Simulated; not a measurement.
# Te2Mo: a relaxation

The task is a relaxation on Te2Mo. The structure is shown as the input types it.

Method: DFT, PBEsol, PAW with the program's default frozen-core files, scalar-relativistic; relaxation of atoms.

1 further run of the same task is left out (it didn't finish).

**Experimental background.**

Refinement of the X-ray pair distribution function of a ground, Te-flux-grown powder at 300 K gives a = 3.5186 Å and c = 13.9631 Å [11]. The smallest, indirect gap was measured in three ways on crystals grown by chemical vapour transport: 0.83 ± 0.05 eV from the threshold voltages of ionic-liquid-gated flakes at 270 K, 0.88 ± 0.05 eV from the extrapolated optical absorption edge at room temperature, and 0.96 ± 0.02 eV from tunnelling band onsets at 77 K [3]. The errors stand for band tails, the unknown energy of the phonon involved and sample-to-sample scatter, respectively [3]. Cooling widens the gap, which may explain part of the higher tunnelling value. Ellipsometry on exfoliated multilayers places the A exciton at 1.062 eV [10]; this is a bound state, so it lies below the direct quasiparticle gap. At 1550 nm the refractive index is about 4.84 in-plane and 3.3 out-of-plane [10], the latter being harder to determine by this technique. Photoemission from bulk-like flakes at 30–40 K gives a valence-band splitting at K of 252 meV, larger than in the monolayer and bilayer [8]. The splitting contains both spin-orbit and interlayer coupling, so a scalar-relativistic calculation is no match for it. The hole mass fitted at K along Γ–K is 1.56 m₀, about 2.5 times the value calculated in the same paper [8]; it depends on the fit range and should be used with caution.

Room-temperature Raman spectra of commercial crystals show E₂g² at 26.9, E₁g at 119.6 (edge plane only), A₁g at 173.3 and E₂g¹ at 234.0 cm⁻¹ with 632.8 nm excitation [1]. With 488 nm excitation, A₁g is at 174.47 cm⁻¹ and the high-frequency in-plane mode, there labelled E₂g², at 235.80 cm⁻¹ [2]; the two sets thus differ by 1–2 cm⁻¹. Bands at 143.3, 183.4, 201.7 and 207.4 cm⁻¹ are assigned to second-order processes at M [1] and are not zone-centre frequencies. The silent bulk modes B₂g (40.3 cm⁻¹), E₂u (117.2 cm⁻¹) and B₁u (168.9 cm⁻¹) are derived from a force-constant fit to N-layer Raman data [4]. The infrared-active E₁u mode appears at 235 cm⁻¹ in absorption spectra taken under pressure [5]. Resistivity indicates metallization at 15 GPa [6]. Muon spin rotation finds a local field that saturates at 200 mT at low temperature, read as long-range magnetic order below about 40 K [11]. A later study concludes that the host has no intrinsic magnetic order and that the signal comes from a magnetic muonium state [7]; on that reading the field does not describe the undisturbed crystal. In a few-layer film on sapphire with Te:Mo = 1.91, the Mo 3d₅/₂ and 3d₃/₂ binding energies are 227.8 and 230.9 eV, and those of Te 3d₅/₂ and 3d₃/₂ are 572.4 and 582.8 eV [9]. The separation of the two 3d₅/₂ levels, 344.7 eV [9], does not depend on the energy reference and is the safer quantity to compare.

Sources

[1] "Polarization analysis of first- and second-order Raman scattering from MoTe$_2$ single crystal" (2016, arXiv:1612.06218)
[2] "MBE growth of 2H-MoTe2 and 1T'-MoTe2 on 3D substrates" (2017, arXiv:1705.00651)
[3] "Surface transport and band gap structure of exfoliated 2H-MoTe$_2$ crystals" (2014, arXiv:1407.1219)
[4] "Unified description of the optical phonon modes in $N$-layer MoTe$_2$" (2015, arXiv:1509.02823)
[5] "Broadband infrared study of pressure-tunable Fano resonance and metallization transition in 2H-MoTe2" (2022, doi:10.1038/s41598-022-22089-0)
[6] "Superconductivity in Weyl Semimetal Candidate MoTe2" (2015, arXiv:1508.03502)
[7] "Hydrogen-impurity induced unconventional magnetism in semiconducting molybdenum ditelluride" (2022, arXiv:2206.03051)
[8] "Direct Measurement of the Electronic Structure and band gap nature of atomic-layer-thick 2H-MoTe2" (2020, arXiv:2001.05894)
[9] "Structural and Electrical Properties of MoTe$_2$ and MoSe$_2$ Grown by Molecular Beam Epitaxy" (2016, arXiv:1603.02656)
[10] "Optical Constants of Several Multilayer Transition Metal Dichalcogenides Measured by Spectroscopic Ellipsometry in the 300–1700 nm Range: High Index, Anisotropy, and Hyperbolicity" (2022, doi:10.1021/acsphotonics.2c00433)
[11] "Magnetism in Semiconducting Molybdenum Dichalcogenides" (2017, arXiv:1711.05392)

The runs below aren't set against these values.

### 1 The starting structure

It takes space group P6_3/mmc (No. 194, hexagonal). The conventional cell has a = 2.767 Å, b = 2.767 Å, c = 11.094 Å, α = 90.00°, β = 90.00°, γ = 120.00°. Te (site symmetry 3m) is surrounded by 3 Mo at 2.14 Å. Mo (site symmetry -6m2) has 6 Te at 2.14 Å as nearest neighbours.

Structure file:

```
CELL_PARAMETERS angstrom
2.76712 0.00000 0.00000
-1.38356 2.39640 0.00000
0.00000 0.00000 11.09433
ATOMIC_POSITIONS crystal
Te 0.33333 0.66667 0.62115
Te 0.66667 0.33333 0.12115
Te 0.33333 0.66667 0.87885
Te 0.66667 0.33333 0.37885
Mo 0.33333 0.66667 0.25000
Mo 0.66667 0.33333 0.75000
```

### 2 The run

input.yaml

```yaml
crystal:
  lattice:
    - [2.76711875, 0.0, 0.0]
    - [-1.38355937, 2.39639513, 0.0]
    - [0.0, 0.0, 11.09432869]
  atoms:
    - { symbol: Te, position: [0.333333333333, 0.666666666667, 0.62114640908] }
    - { symbol: Te, position: [0.666666666667, 0.333333333333, 0.12114640908] }
    - { symbol: Te, position: [0.333333333333, 0.666666666667, 0.87885359092] }
    - { symbol: Te, position: [0.666666666667, 0.333333333333, 0.37885359092] }
    - { symbol: Mo, position: [0.333333333333, 0.666666666667, 0.25] }
    - { symbol: Mo, position: [0.666666666667, 0.333333333333, 0.75] }
kpoints:
  mp_grid: { grid: [6, 6, 2] }
scf:
  occupations: { method: fixed }
  max_iter: 50
hamiltonian:
  xc: pbesol
  pseudopotentials: { kind: paw }
relax:
  f_tol: 0.002
  max_steps: 80
output:
  forces: true
  stress: true
```

Run with:

```console
$ dft run input.yaml --threads 2 --pin off --max-ram 6144MiB --backend cpu --events-out ev --progress --plain --runs-dir out
```

**Question.** How will this run end, and is anything wrong with its input?

This run ends as converged, with warnings (band overlap at count, metallic iterate, stress scf threshold loose). It gives a pressure of 233 GPa and a force component of 25.6 eV/Å at the first step, which is large; a structure far from rest gives such values too, whatever the setting.

The structure was scaled down until the atoms press into each other. The shortest distance in the input is 2.14 Å, between atoms 2 (Te) and 5 (Mo).

Remedy: use the intended lattice or bond lengths.

Timing: of two timed runs behind this (inputs of 6 atoms), the shorter needed 7 s of wall time and the longer 12 s, on 2 threads of Arm Neoverse V1. Of these: PBEsol relaxation, 12 s. The machines were shared with other jobs. The program was a development build.
